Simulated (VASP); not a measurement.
# CdO (Monteponite) (Fm-3m) in VASP: notebook, part 2 of 2

VASP 6.6.1. The steps go on from the part before.

## 3. Relaxation of cell and atoms, PBEsol+D3

INCAR

```
PREC     = Accurate       # precision mode
ENCUT    = 600            # plane-wave cutoff, eV
EDIFF    = 1E-7           # SCF threshold, eV
ISMEAR   = -1             # smearing method
SIGMA    = 0.05           # smearing width, eV
LREAL    = F              # projectors in reciprocal space
LASPH    = T              # aspherical terms in the spheres
NELM     = 100            # most SCF steps
ALGO     = Normal         # electronic algorithm
ISIF     = 3              # what is computed and relaxed
LWAVE    = F              # write WAVECAR
LCHARG   = F              # write CHGCAR
GGA      = PS             # functional
IVDW     = 11             # dispersion correction
IBRION   = 2              # ionic algorithm
NSW      = 60             # ionic steps
EDIFFG   = -0.005         # ionic threshold
```

KPOINTS

```
regular mesh
0
Gamma
  10 10 10
```

POSCAR

```
CdO
1.0
    0.0000000000      2.3495000000      2.3495000000
    2.3495000000      0.0000000000      2.3495000000
    2.3495000000      2.3495000000      0.0000000000
Cd O
1 1
Direct
    0.0000000000      0.0000000000      0.0000000000
    0.5000000000      0.5000000000      0.5000000000
```

Potentials or basis: VASP PAW PBE potentials, release 64 (Cd, O).

On the command line:

```
$ cat potpaw_PBE.64/Cd/POTCAR potpaw_PBE.64/O/POTCAR > POTCAR
$ mpirun -np 1 vasp_std > vasp.out
```

OUTCAR:

```text
PREC = Accurate
   ENCUT = 600
   EDIFF = 1E-7
   ISMEAR = -1
   LREAL = F
   LASPH = T
   NELM = 100
   ISIF = 3
   GGA = PS
   IVDW = 11
   IBRION = 2
   NSW = 60
   EDIFFG = -0.005
 IVDW          = 11

 ion  position               nearest neighbor table
   1  0.000  0.000  0.000-   2 2.35   2 2.35   2 2.35   2 2.35   2 2.35   2 2.35
   2  0.500  0.500  0.500-   1 2.35   1 2.35   1 2.35   1 2.35   1 2.35   1 2.35

  LATTYP: Found a face centered cubic cell.
 ALAT       =     4.6990000000

  Lattice vectors:

 A1 = (   0.0000000000,   2.3495000000,   2.3495000000)
 A2 = (   2.3495000000,   0.0000000000,   2.3495000000)
 A3 = (   2.3495000000,   2.3495000000,   0.0000000000)

Analysis of symmetry for initial positions (statically):
=====================================================================
 Subroutine PRICEL returns:
 Original cell was already a primitive cell.

 Routine SETGRP: Setting up the symmetry group for a
 face centered cubic supercell.

 Subroutine GETGRP returns: Found 48 space group operations
 (whereof 48 operations were pure point group operations)
 out of a pool of 48 trial point group operations.

The static configuration has the point symmetry O_h .

Analysis of symmetry for dynamics (positions and initial velocities):
=====================================================================
 Subroutine PRICEL returns:
 Original cell was already a primitive cell.

 Routine SETGRP: Setting up the symmetry group for a
 face centered cubic supercell.

 Subroutine GETGRP returns: Found 48 space group operations
 (whereof 48 operations were pure point group operations)
 out of a pool of 48 trial point group operations.

The dynamic configuration has the point symmetry O_h .

 Subroutine INISYM returns: Found 48 space group operations
 (whereof 48 operations are pure point group operations),
 and found     1 'primitive' translations

----------------------------------------------------------------------------------------

                                     Primitive cell

  volume of cell :      25.9392

  direct lattice vectors                    reciprocal lattice vectors
     0.000000000  2.349500000  2.349500000    -0.212811236  0.212811236  0.212811236
     2.349500000  0.000000000  2.349500000     0.212811236 -0.212811236  0.212811236
     2.349500000  2.349500000  0.000000000     0.212811236  0.212811236 -0.212811236

  length of vectors
     3.322694765  3.322694765  3.322694765     0.368599874  0.368599874  0.368599874

  position of ions in fractional coordinates (direct lattice)
     0.000000000  0.000000000  0.000000000
     0.500000000  0.500000000  0.500000000

  ion indices of the primitive-cell ions
   primitive index   ion index
                 1           1
                 2           2

----------------------------------------------------------------------------------------

 KPOINTS: regular mesh

Automatic generation of k-mesh.
 Grid dimensions read from file:
 generate k-points for:   10   10   10

 Generating k-lattice:

  Cartesian coordinates                     Fractional coordinates (reciprocal lattice)
    -0.021281124  0.021281124  0.021281124     0.100000000  0.000000000  0.000000000
     0.021281124 -0.021281124  0.021281124     0.000000000  0.100000000  0.000000000
     0.021281124  0.021281124 -0.021281124     0.000000000  0.000000000  0.100000000

  Length of vectors
     0.036859987  0.036859987  0.036859987

  Shift w.r.t. Gamma in fractional coordinates (k-lattice)
     0.000000000  0.000000000  0.000000000

 Subroutine IBZKPT returns following result:
 ===========================================

 Found     47 irreducible k-points:

 Following reciprocal coordinates:
            Coordinates               Weight
  0.000000  0.000000  0.000000      1.000000
  0.100000  0.000000  0.000000      8.000000
  0.200000  0.000000  0.000000      8.000000
  0.300000  0.000000  0.000000      8.000000
  0.400000  0.000000  0.000000      8.000000
  0.500000  0.000000  0.000000      4.000000
[... 16 lines left out ...]
  0.300000  0.300000  0.000000      6.000000
  0.400000  0.300000  0.000000     24.000000
 [... further k-points ...]
   k-points           NKPTS =     47   k-points in BZ     NKDIM =     47   number of bands    NBANDS=     13
   number of dos      NEDOS =    301   number of ions     NIONS =      2
   total plane-waves  NPLWV =  21952
   dimension x,y,z NGX =    28 NGY =   28 NGZ =   28
   dimension x,y,z NGXF=    56 NGYF=   56 NGZF=   56
   ions per type =               1   1
   NGX,Y,Z   is equivalent  to a cutoff of  14.01, 14.01, 14.01 a.u.
   NGXF,Y,Z  is equivalent  to a cutoff of  28.02, 28.02, 28.02 a.u.
 SYSTEM =  unknown system
   PREC   = accura    normal or accurate (medium, high low for compatibility)
   ISTART =      0    job   : 0-new  1-cont  2-samecut
   ICHARG =      2    charge: 1-file 2-atom 10-const
   ISPIN  =      1    spin polarized calculation?
   LNONCOLLINEAR =      F non collinear calculations
   LSORBIT =      F    spin-orbit coupling
   LASPH  =      T    aspherical Exc in radial PAW
   ENCUT  =  600.0 eV  44.10 Ry    6.64 a.u.   6.64  6.64  6.64*2*pi/ulx,y,z
   NELM   =    100;   NELMIN=  2; NELMDL= -5     # of ELM steps
   EDIFF  = 0.1E-06   stopping-criterion for ELM
   LREAL  =      F    real-space projection
   EDIFFG = -.5E-02   stopping-criterion for IOM
   NSW    =     60    number of steps for IOM
   IBRION =      2    ionic relax: 0-MD 1-quasi-New 2-CG
   NFREE  =      1    steps in history (QN), initial steepest desc. (CG)
   ISIF   =      3    stress and relaxation
   ISYM   =      2    0-nonsym 1-usesym 2-fastsym
   POTIM  = 0.5000    time-step for ionic-motion
   TEBEG  =    0.0;   TEEND  =   0.0 temperature during run
   PSTRESS=    0.0 pullay stress
   NELECT =      18.0000    total number of electrons
   NUPDOWN=      -1.0000    fix difference up-down
   EMIN   =  10.00;   EMAX   =-10.00  energy-range for DOS
   EFERMI =   0.00;   METHOD = LEGACY
   ISMEAR =    -1;   SIGMA  =   0.05  broadening in eV -4-tet -1-fermi 0-gaus
   EFERMI_NEDOS =   21; number of points for ismear=-14 and -15
   IALGO  =     38    algorithm
   IMIX   =      4    mixing-type and parameters
     AMIX     =   0.40;   BMIX     =  1.00
     AMIX_MAG =   1.60;   BMIX_MAG =  1.00
  volume/ion in A,a.u.               =      12.97        87.52
  Fermi-wavevector in a.u.,A,eV,Ry     =   1.449373  2.738918 28.581522  2.100683
  Thomas-Fermi vector in A             =   2.567107
   LORBIT       =      0    0 simple, 1 ext, 2 COOP (PROOUT), +10 PAW based schemes
   GGA     = PS    functional components
   LHFCALC =     F    Hartree Fock is set to
   AEXX    =    0.0000 exact exchange contribution
   IVDW    =    11    specifies the selected vdW correction
   LEPSILON=     F    determine dielectric tensor
   LRPA    =     F    only Hartree local field effects (RPA)
 conjugate gradient relaxation of ions
 non-spin polarized calculation
  energy-cutoff  :      600.00
  volume of cell :       25.94
 maximum number of plane-waves:       893
   NGX = 13   NGY = 13   NGZ = 13

--------------------------------------- Ionic step        1  -------------------------------------------

 number of electron      18.0000002 magnetization

 Free energy of the ion-electron system (eV)
  ---------------------------------------------------
  ext. energy  EPLUGINS =         0.00000000
  ---------------------------------------------------
  free energy    TOTEN  =        -8.50606697 eV

  energy without entropy =       -8.50552503  energy(sigma->0) =       -8.50579600

------------------------ aborting loop because EDIFF is reached ----------------------------------------

 Edisp (eV)   -0.36963

 E8    (eV) :    -0.2011
[... 71 lines left out ...]
--------------------------------------- Ionic step        3  -------------------------------------------

 number of electron      18.0000003 magnetization

 Free energy of the ion-electron system (eV)
  ---------------------------------------------------
  ext. energy  EPLUGINS =         0.00000000
  ---------------------------------------------------
  free energy    TOTEN  =        -8.50483315 eV

  energy without entropy =       -8.50429431  energy(sigma->0) =       -8.50456373

 E-fermi :   2.1154     XC(G=0): -12.0035

 val. band max:        1.9522322696   @ k =   0.5000   0.0000   0.0000
 cond. band min:       2.4842500862   @ k =   0.1000   0.0000   0.0000
 fundamental gap:      0.5320178166
 Fermi energy:         2.1153830054

 k-point     1 :       0.0000    0.0000    0.0000
  band No.  band energies     occupation
      1     -15.4281      2.00000
      2      -4.7237      2.00000
      3      -4.7237      2.00000
      4      -4.7237      2.00000
      5      -4.4141      2.00000
      6      -4.4141      2.00000
      7       0.5616      2.00000
      8       0.5616      2.00000
      9       0.5616      2.00000
     10       1.4331      2.00000
     11      16.7289      0.00000
     12      18.8843      0.00000
     13      18.8843      0.00000
[... 354 lines left out ...]
  band No.  band energies     occupation
      1     -14.7973      2.00000
      2      -5.1034      2.00000
      3      -4.8487      2.00000
      4      -4.4320      2.00000
      5      -4.2441      2.00000
      6      -4.1100      2.00000
      7      -1.5659      2.00000
      8       0.0313      2.00000
      9       0.1000      2.00000
     10       6.3623      0.00000
     11      10.6352      0.00000
     12      12.7211      0.00000
     13      15.1514      0.00000

 [... further k-points ...]

------------------------ aborting loop because EDIFF is reached ----------------------------------------

 Edisp (eV)   -0.37145

 E8    (eV) :    -0.2016
[... 25 lines left out ...]
  FREE ENERGIE OF THE ION-ELECTRON SYSTEM (eV)
  ---------------------------------------------------
  free  energy   TOTEN  =        -8.8762827811 eV

  energy  without entropy=       -8.8757439418  energy(sigma->0) =       -8.87601336

 reached required accuracy - stopping structural energy minimisation
```

Run time: 20 s. Hardware: 1 thread of Intel Xeon 6975P-C (Granite Rapids), shared host; peak memory 0.18 GiB.

What came out:

```yaml
Free_energy: -8.8763 eV
Relaxed_volume: 12.88 Å³/atom
Relaxed_cell: a = 3.315 Å, b = 3.315 Å, c = 3.315 Å, α = 60.00°, β = 60.00°, γ = 60.00°
Space_group_after_relaxing_to_0.05_Å: Fm-3m (No. 225)
Energy_gained_by_relaxing: 0.3 meV/atom
Ionic_steps: 3
Pressure_after_relaxing: 0.0 GPa
Band_gap_on_the_k_mesh: none (metal or under the smearing width)
Dispersion_energy_per_atom: -0.186 eV
```

Step by step:
| step | energy change (eV) | largest force (eV/Å) | pressure (GPa) | volume (Å³) |
| --- | --- | --- | --- | --- |
| 1 | 0.0000 | 0.0000 | -1.03 | 25.94 |
| 2 | -0.0003 | 0.0000 | 0.72 | 25.63 |
| 3 | -0.0006 | 0.0000 | 0.00 | 25.76 |

Final structure:
```
Cd O
1.0
     0.00000    2.34395    2.34395
     2.34395    0.00000    2.34395
     2.34395    2.34395    0.00000
Cd O
1 1
Direct
  0.00000 0.00000 0.00000
  0.50000 0.50000 0.50000
```

Caveat: the PAW data sets were made with another functional, which shifts forces and pressure a little; pairwise dispersion overbinds metals, which lowers pressure and volume; this crystal is a semiconductor, whose small gap the functional closes, so the metal is an error of the method.

## 4. For comparison

An earlier run on the cell as given: functional PBE; potentials or basis VASP PAW PBE potentials, release 64 (Cd, O); cutoff 520 eV; k mesh 10 × 10 × 10; occupations fermi-dirac, width 0.05 eV; no spin polarisation.

- Pressure: 7.6 GPa
- Band gap on the k mesh: none (metal or under the smearing width)

## 5. Summary

| task | level | cell | cutoff (eV) | gap on the mesh (eV) | pressure (GPa) | relaxed volume (Å³/atom) |
| --- | --- | --- | --- | --- | --- | --- |
| relaxation of cell and atoms | PBE+MBD | relaxed | 600 | none | 0.0 | 13.31 |
| relaxation of cell and atoms | PBEsol+D3 | relaxed | 600 | none | 0.0 | 12.88 |
| single point | PBE | as given | 520 | none | 7.6 | - |

Alike in all rows: potentials or basis VASP PAW PBE potentials, release 64 (Cd, O); no spin polarisation; k mesh 10 × 10 × 10; smearing fermi-dirac 0.05 eV.

Caveats: this crystal is a semiconductor, whose small gap the functional closes, so the metal is an error of the method; pairwise dispersion overbinds metals, which lowers pressure and volume (some runs); the PAW data sets were made with another functional, which shifts forces and pressure a little (some runs).

Absolute energies hang on the potentials; compare differences alone.
